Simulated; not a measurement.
Runs of the program on TaSe2. Symmetry: P-3m1, No. 164, trigonal system. Conventional cell: a = 3.510 Å, b = 3.510 Å, c = 6.600 Å, α = 90.00°, β = 90.00°, γ = 120.00°. Around Ta (site symmetry -3m) lie 6 Se at 2.60 Å. Se (site symmetry 3m) has 3 Ta at 2.60 Å as nearest neighbours. The cell is a database's computed one.

```csv
level,U,gap on the mesh (eV),pressure (GPa),largest force (eV/Å)
PBEsol+U,Ta d U = 2 eV,none,-1.7,(a)
PBEsol,-,none,-2.6,0.03
PBEsol+U,Ta d U = 6 eV,none,0.3,(b)
PBEsol+U,Ta d U = 4 eV,none,-0.8,0.11
PBEsol+U,Ta d U = 8 eV,none,(c),0.12
```

Alike in all rows: task density of states; potentials or basis all-electron LAPW, scalar-relativistic; no spin polarisation; cell as given; k mesh 9 × 9 × 4; cutoff (eV) 271; smearing fermi-dirac 0.05 eV; basis error allowed 0.002 eV/atom.

**Question.** Estimate the missing entries.

**Answer.** (a) 0.07; (b) 0.13; (c) 2.2.

Caveats: this functional lacks dispersion, which binds the layers, so the pressure and a relaxed spacing across them are unreliable; U is the effective U less J, on atomic orbitals that reach past the spheres (some runs); U without spin polarisation on a metal has little footing (some runs).

A k mesh can miss the band edges, and the runs leave out spin-orbit coupling on Se, Ta.

A gap of «none» marks a metal or a gap under the smearing width.

Cost: 5 timed runs behind this (inputs of 3 atoms) took 44 to 82 s of wall time each (median 47 s), on 2 threads of Intel Xeon at 2.5 GHz (Skylake/Cascade Lake). Launch command: `dft run input.yaml --threads 2 --pin off --max-ram 8192MiB --backend cpu --events-out ev --progress --plain --runs-dir out`. The hosts were shared, so the times are rough. The program was a development build.
